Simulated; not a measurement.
LiHS with Cs replacing Li, one structure, two calculations

Cell: a supercell of LiHS (space group Ama2) built from an entry of the Crystallography Open Database (COD), with the ions relaxed around the defect (PBE).

```cif
data_CsLi7H8S8
_symmetry_space_group_name_H-M 'C2'
_symmetry_Int_Tables_number 5
_cell_length_a 11.2368
_cell_length_b 11.0296
_cell_length_c 8.3351
_cell_angle_alpha 90.000
_cell_angle_beta 132.382
_cell_angle_gamma 90.000
loop_
_atom_site_label
_atom_site_type_symbol
_atom_site_symmetry_multiplicity
_atom_site_Wyckoff_symbol
_atom_site_fract_x
_atom_site_fract_y
_atom_site_fract_z
Cs Cs 2 b 0.0000 0.6093 0.5000
Li2 Li 4 c 0.2885 0.7515 0.5415
Li4 Li 2 b 0.5000 0.4857 0.5000
Li5 Li 4 c 0.2624 0.4776 0.0453
Li6 Li 2 a 0.5000 0.7946 0.0000
Li7 Li 2 a 0.0000 0.7291 0.0000
H9 H 4 c 0.9051 0.4919 0.7106
H10 H 4 c 0.2325 0.7073 0.9342
H11 H 4 c 0.6531 0.7060 0.7091
H12 H 4 c 0.4120 0.4507 0.7503
S17 S 4 c 0.0044 0.3938 0.2455
S18 S 4 c 0.2620 0.6176 0.2895
S19 S 4 c 0.6582 0.6411 0.0499
S20 S 4 c 0.5184 0.3591 0.2697
```

One atom of each set is listed; the run and its k-mesh use a cell of 24 atoms with edges of 8.27, 8.34, 8.34 Å.

First run. All values are calculated (DFT, PBE, plane waves and PAW, scalar-relativistic, 420 eV cutoff, Γ-centred 3×3×3 k-points, Fermi–Dirac smearing 0.01 eV), not measured.

```
site  V_zz (10²¹ V/m²)     η
  Cs            -16.23  0.76
 Li2              0.19  0.92
 Li4            -0.042  0.96
 Li5            -0.099  0.35
 Li6              0.16  0.27
 Li7            -0.081  0.09
  H9              2.14  0.04
 H10              2.10  0.03
 H11              2.09  0.01
 H12              2.13  0.01
 S17             18.75  0.21
 S18             17.34  0.12
 S19             19.52  0.25
 S20             16.90  0.08
```

Second run. The same atoms and settings, except that the functional is r2SCAN and the cutoff is 500 eV.

**Question.** What does the second run give?

**Answer.** 

```
site    V_zz     η  change of V_zz
  Cs  -16.80  0.78           -0.57
 Li2    0.18  0.92           -0.01
 Li4   0.047  0.90               –
 Li5  -0.097  0.32            0.00
 Li6    0.16  0.25            0.00
 Li7  -0.073  0.11           +0.01
  H9    2.12  0.04           -0.02
 H10    2.09  0.04           -0.01
 H11    2.07  0.00           -0.02
 H12    2.11  0.00           -0.02
 S17   19.00  0.21           +0.25
 S18   17.69  0.10           +0.35
 S19   19.99  0.25           +0.47
 S20   17.21  0.06           +0.31
```

The largest change of V_zz along a kept axis is on Cs, from -16.23 to -16.80. In per cent, |V_zz| changes by +3 on Cs, -1 on H, +1 to +2 on S (all sites that start above 0.5). On Li4 the largest principal value lies along another axis in the second run, so the two V_zz can't be compared directly.

The defect repeats with the cell of 24 atoms, so it feels its images: sites between two images don't show the values beside a lone defect, and zeros or small values of η there can come from the images' arrangement. H, Li and S carry a gradient in the pure host already, so the values there aren't the defect's effect alone. The relaxation keeps the site symmetry 2 of the start, so the impurity can move only along its axis; a start off the site could end lower. Without spin–orbit coupling (the program notes it for Cs) the gradients can shift by some per cent, and by up to a factor of two, as the program warns. With these PAW files V_zz is typically within 2 to 3 % of all-electron values, but misses above 10 % occur on Li.

Of two timed runs behind this (inputs of 24 atoms), the shorter took 44 s of wall time and the longer 2.7 min, on one thread of Intel Xeon 6975P-C (Granite Rapids). Launch command: `dft run input.yaml --threads 1 --pin off --max-ram 2560MiB --backend cpu --events-out ev --progress --plain --runs-dir out`. The machines were shared, and the program was a development build.
